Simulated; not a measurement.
# TiPd3: all-electron results

```
Ti Pd
1.0
     3.82000    0.00000    0.00000
     0.00000    3.82000    0.00000
     0.00000    0.00000    3.82000
Ti Pd
1 3
Direct
  0.00000 0.00000 0.00000
  0.00000 0.50000 0.50000
  0.50000 0.00000 0.50000
  0.50000 0.50000 0.00000
```

Atom numbers follow the list: Ti1, Pd2, Pd3, Pd4.

The cell comes from COD entry 1522883, which wasn't checked; take it as a given geometry.

Spin polarisation is left out, and whether a magnetic state lies lower isn't shown here.

All numbers are computed: DFT, PBE, all-electron LAPW, scalar-relativistic; DFT, PBE, PAW with the program's default frozen-core files, scalar-relativistic.

For LAPW: a Γ-centred 11×11×11 k mesh, Fermi–Dirac smearing of 0.05 eV, basis error target 1 meV/atom, no spin polarisation. PAW takes a cutoff of 420 eV at this cell. The runs share mesh, smearing and spin set-up. Values come from LAPW unless marked.

```json
{"Löwdin charges (with 1.39 e of the cell spilling out of the atomic basis, so their sizes and signs hang on that basis)": "Ti1 -0.59, Pd2 0.66 e", "Volume per atom": "13.94 Å³"}
```

**Question.** Density of states at the Fermi level (0.2 eV bin): what does the calculation give?

**Answer.** 0.92 states/eV per cell.

**Question.** Give the computed value. Pressure at this cell.

**Answer.** 17.86 GPa.

**Question.** Predict this quantity. Bader charges (from the PAW run).

**Answer.** Ti1 +1.48, Pd2 -0.49 e.

**Question.** Give the computed value. Band gap.

**Answer.** none: bands cross the Fermi level, a metal.

Cost: of two timed runs behind this (inputs of 4 atoms), the shorter took 16 s of wall time and the longer 48 s, on one thread (processor not recorded). Launch command: `dft run input.yaml --threads 1 --pin off --max-ram 3072MiB --backend cpu --events-out ev --progress --plain --runs-dir out`. The program was a development build.
